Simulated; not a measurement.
The cell is COD entry 1523310, as deposited and not checked against the literature; nothing was relaxed.

An input for YHg and the output that it gave: DFT, PBE, all-electron LAPW, scalar-relativistic.

```yaml
crystal:
  lattice:
    - [3.682, 0.0, 0.0]
    - [0.0, 3.682, 0.0]
    - [0.0, 0.0, 3.682]
  atoms:
    - { symbol: "Y", position: [0.5, 0.5, 0.5] }
    - { symbol: Hg, position: [0.0, 0.0, 0.0] }
kpoints:
  mp_grid: { grid: [11, 11, 11] }
  band_path:
    path:
      - [0.0, 0.0, 0.0]
      - [0.0, 0.5, 0.0]
      - [0.5, 0.5, 0.0]
      - [0.0, 0.0, 0.0]
      - [0.5, 0.5, 0.5]
      - [0.0, 0.5, 0.0]
      - [0.5, 0.5, 0.5]
      - [0.5, 0.5, 0.0]
    npoints: 8
scf:
  occupations: { method: fermi_dirac, width: 0.05 }
hamiltonian:
  xc: pbe
  pseudopotentials: { kind: all_electron, lapw: { basis_error: 0.00025 } }
output:
  forces: true
  stress: true
  eigenvalues: true
  populations: true
  dos: { projected: true, de: 0.2, e_range: [-14, 8] }
```

What the program printed:

```
Y: projections on atomic orbitals take those of the free atom 1s2 2s2 2p6 3s2 3p6 3d10 4s2 4p6 4d1 5s2, of charge +0.00 (hamiltonian.pseudopotentials.projection_atoms)
Hg: projections on atomic orbitals take those of the free atom 1s2 2s2 2p6 3s2 3p6 3d10 4s2 4p6 4d10 4f14 5s2 5p6 5d10 6s2, of charge +0.00 (hamiltonian.pseudopotentials.projection_atoms)
LAPW: plane waves up to 7.388 Å⁻¹, error target 2.5e-4 eV per atom; small_component_spin mean_spin; Y in spheres of 1.534 Å, 27 of its electrons in bands, Dirac shells []; Hg in spheres of 1.655 Å, 34 of its electrons in bands, Dirac shells []
Engine: dft
Pseudopotentials: kind: all_electron
Pseudopotential: Y, LAPW, valence charge 27, Koelling and Harmon's equation, gaussian nucleus
Pseudopotential: Hg, LAPW, valence charge 34, Koelling and Harmon's equation, gaussian nucleus
Functional definition: PBE
  parameter kappa = 0.804
  parameter beta = 0.06672455060314922
  exchange = pbe_x(kappa = kappa, mu = beta*pi^2/3)
  correlation = pbe_c(beta = beta)
Crystal: 2 atoms, lattice volume = 49.917 Å³
Basis set: ecut = 207.9398582625886 eV, 341 PW (Γ), exchange–correlation at level 2
Bands: 37, of which v1, the nominal top of the filled ones, is band 31 counted from 1 (30 counted from 0)
Symmetry: 48 space group operations
Space group: Pm-3m (ITA 221), of the structure as read, at distance tolerance 3.7e-5 Å
k-points: 56 of 1331
Non-local potential: Y, projectors of the file, none
Non-local potential: Hg, projectors of the file, none
Initial density: superposition of atomic densities (chi_scale 0.1, normalization cell, long waves kept (reshape's long-wave potential 0.00 eV rms))
Initial wavefunctions: plane waves of lowest kinetic energy (no species holds an atomic orbital)
Functional: x = pbe(κ = 0.804, μ = 0.2195149727645171), c = pbe(β = 0.06672455060314922)
iter 1 solved again at ethr=1.07e-4 eV; its pass at ethr=1.00e-1 eV (dr2=6.52e-2 eV) is discarded
SCF iter   1: F=—  HF=-625950.569938 eV  |F-HF|=—  |Δ(HF+E_count)|=         —  Δρ=1.25e-2  dr2=6.53e-2  ethr=1.07e-4  ⟨swp⟩=3.0  Hψ=12803  notcnv=0
preconditioner: auto → Kerker (q_TF=auto, 2.821 Å⁻¹)  [metal: Δε(μ)=0.024 eV  Ē_g=14.018 eV  σ=0.050 eV  W_gap=0.12  n_scr=18 (ndim 8)  ℏωp=24.1 eV  f_vac=0.000  D(μ)=2.54/eV (n_scr^D=26)]
SCF iter   2: F=—  HF=-625950.298477 eV  |F-HF|=—  |Δ(HF+E_count)|=   2.71e-1  Δρ=8.84e-3  dr2=8.50e-2  ethr=1.07e-4  ⟨swp⟩=3.0  Hψ=6945  notcnv=0
SCF iter   3: F=—  HF=-625950.219940 eV  |F-HF|=—  |Δ(HF+E_count)|=   7.85e-2  Δρ=6.22e-3  dr2=3.33e-2  ethr=1.07e-4  ⟨swp⟩=2.0  Hψ=6301  notcnv=0
SCF iter   4: F=—  HF=-625950.217901 eV  |F-HF|=—  |Δ(HF+E_count)|=         —  Δρ=3.32e-3  dr2=1.21e-2  ethr=5.46e-5  ⟨swp⟩=2.0  Hψ=5991  notcnv=0
the basis was enlarged: its passes take 435.5 KiB over the memory plan, 1 of 1 planned eigensolver slots
SCF iter   5: F=—  HF=-625950.216947 eV  |F-HF|=—  |Δ(HF+E_count)|=   9.54e-4  Δρ=1.53e-3  dr2=2.87e-3  ethr=1.98e-5  ⟨swp⟩=2.0  Hψ=6143  notcnv=0
iter 6 solved again at ethr=8.76e-8 eV; its pass at ethr=4.70e-6 eV (dr2=5.34e-5 eV) is discarded
SCF iter   6: F=—  HF=-625950.216633 eV  |F-HF|=—  |Δ(HF+E_count)|=   3.13e-4  Δρ=3.36e-4  dr2=5.35e-5  ethr=8.76e-8  ⟨swp⟩=2.0  Hψ=10435  notcnv=0
SCF iter   7: F=—  HF=-625950.216634 eV  |F-HF|=—  |Δ(HF+E_count)|=   7.80e-7  Δρ=1.80e-4  dr2=3.02e-5  ethr=8.76e-8  ⟨swp⟩=2.0  Hψ=6177  notcnv=0
SCF iter   8: F=—  HF=-625950.216628 eV  |F-HF|=—  |Δ(HF+E_count)|=   5.97e-6  Δρ=1.09e-4  dr2=1.06e-5  ethr=4.95e-8  ⟨swp⟩=2.0  Hψ=6177  notcnv=0
SCF iter   9: F=—  HF=-625950.216628 eV  |F-HF|=—  |Δ(HF+E_count)|=   2.61e-7  Δρ=2.28e-5  dr2=3.16e-7  ethr=1.73e-8  ⟨swp⟩=2.7  Hψ=6235  notcnv=0
SCF iter  10: F=-625950.216628 eV  HF=-625950.216628 eV  |F-HF|=3.21e-8  |Δ(HF+E_count)|=   5.97e-8  Δρ=9.16e-6  dr2=6.76e-8  ethr=5.17e-10  ⟨swp⟩=2.1  Hψ=6183  notcnv=0
SCF 1 converged in 10 iterations: F = -625950.216628 eV  dr2 = 6.76e-8
NSCF: frozen V_eff on 57 k-points
SCF converged after 10 iterations
Free energy (F): -625950.216628 eV
Harris-Foulkes:  -625950.216628 eV  (|F-HF|=3.21e-8)
Internal energy: -625950.199477 eV  (E = F + TS)
E sigma→0 (E₀):  -625950.208052 eV
Entropy (-TS):   -0.017151 eV (-8.575 meV/atom)
Fermi energy:    16.371378 eV
--- Per-component energies (eV) ---
  E_band       = -4389.951319
  E_kinetic    = 705734.728208
  E_xc         = -13121.307010
  E_electrostatic = -1318563.620675  (all electrons and nuclei)
  E_smearing   = -0.017151  (= −TS)
  E_closure    = 0.000000  (closes the sum)
  E_atoms      = -625944.404310  (free atoms, spherical and without spin; not in F)
  Σ components = -625950.216628   (vs F -625950.216628, Δ=0.00e0)
  Basis errors (estimates in eV, not in F): energy 5.4e-5 per atom: plane waves 4.5e-5 (2.3e-5 summed), levels above the bands 1.1e-69, relativity 1.1e-8, radial functions 8.9e-6, core shells 1.5e-7; eigenvalues (radial functions only) 6.2e-7; not estimated: angular momenta, meshes, grids; target (lapw.basis_error) 2.5e-4; muffin-tin radii Y 1.534 Å, Hg 1.655 Å
--- Forces (eV/Å), atoms counted from 1 ---
  atom   1  Y     -0.00000000    -0.00000000    -0.00000000
  atom   2  Hg    -0.00000000     0.00000000     0.00000000
  max |Σ_I F_I| component: 5.65e-30 eV/Å
--- Stress (GPa, compression-positive) ---
        2.604409      -0.000000       0.000000
       -0.000000       2.604409      -0.000000
        0.000000      -0.000000       2.604409
  P = ⅓ Tr σ = 2.6044 GPa (26.044 kbar)
--- Band table (eV; the first three rows and the last of 56) ---
  k-point 0: bands = ["-265.2505", "-265.2505", "-265.2505", "-129.8615", "-129.8615", "-129.8581", "-129.8581", "-129.8581", "-99.1082", "-77.1197", "-77.1088", "-77.1088", "-77.1088", "-77.1001", "-77.1001", "-77.1001", "-47.5127", "-47.5127", "-47.5127", "-26.8178", "-6.7060", "-6.7060", "-6.7060", "8.3861", "8.5751", "8.5751", "9.1585", "9.1585", "9.1585", "16.6142", "16.6142", "20.1610", "20.1610", "20.1610", "20.8027", "20.8027", "20.8027"]
  k-point 1: bands = ["-265.2505", "-265.2505", "-265.2505", "-129.8615", "-129.8615", "-129.8581", "-129.8581", "-129.8581", "-99.1082", "-77.1197", "-77.1088", "-77.1088", "-77.1088", "-77.1001", "-77.1001", "-77.1001", "-47.5129", "-47.5127", "-47.5127", "-26.8165", "-6.7273", "-6.7046", "-6.7046", "8.4980", "8.5872", "8.6238", "9.1493", "9.1493", "9.1634", "16.5713", "16.5951", "19.4845", "19.4845", "20.1399", "20.2590", "21.5915", "21.5915"]
  k-point 2: bands = ["-265.2505", "-265.2505", "-265.2505", "-129.8615", "-129.8615", "-129.8581", "-129.8581", "-129.8581", "-99.1082", "-77.1197", "-77.1088", "-77.1088", "-77.1088", "-77.1001", "-77.1001", "-77.1001", "-47.5135", "-47.5127", "-47.5127", "-26.8129", "-6.7838", "-6.7009", "-6.7009", "8.6198", "8.6657", "8.9203", "9.1250", "9.1250", "9.1767", "16.2299", "16.5429", "18.7031", "18.7031", "19.6013", "20.0836", "22.7176", "22.7176"]
  k-point 55: bands = ["-265.2505", "-265.2505", "-265.2505", "-129.8615", "-129.8615", "-129.8581", "-129.8581", "-129.8581", "-99.1081", "-77.1197", "-77.1088", "-77.1088", "-77.1088", "-77.1001", "-77.1001", "-77.1001", "-47.5149", "-47.5149", "-47.5149", "-26.7716", "-6.8946", "-6.8946", "-6.8944", "8.8196", "8.8390", "8.8390", "9.5492", "9.5492", "13.5131", "14.4521", "14.4521", "15.4659", "20.6797", "20.6797", "21.2520", "22.2714", "22.2714"]
--- Löwdin populations: 2 sites ---
  site symbol       q [e]
     0      Y     39.3777
     1     Hg     79.0924
  spilling = 0.004453 (of n_electrons = 119.000000)
```

Spin polarisation is left out, and whether a magnetic state lies lower isn't shown here.

The run behind this (2 atoms in its input) took 34 s of wall time on one thread (processor not recorded). The program was a development build.
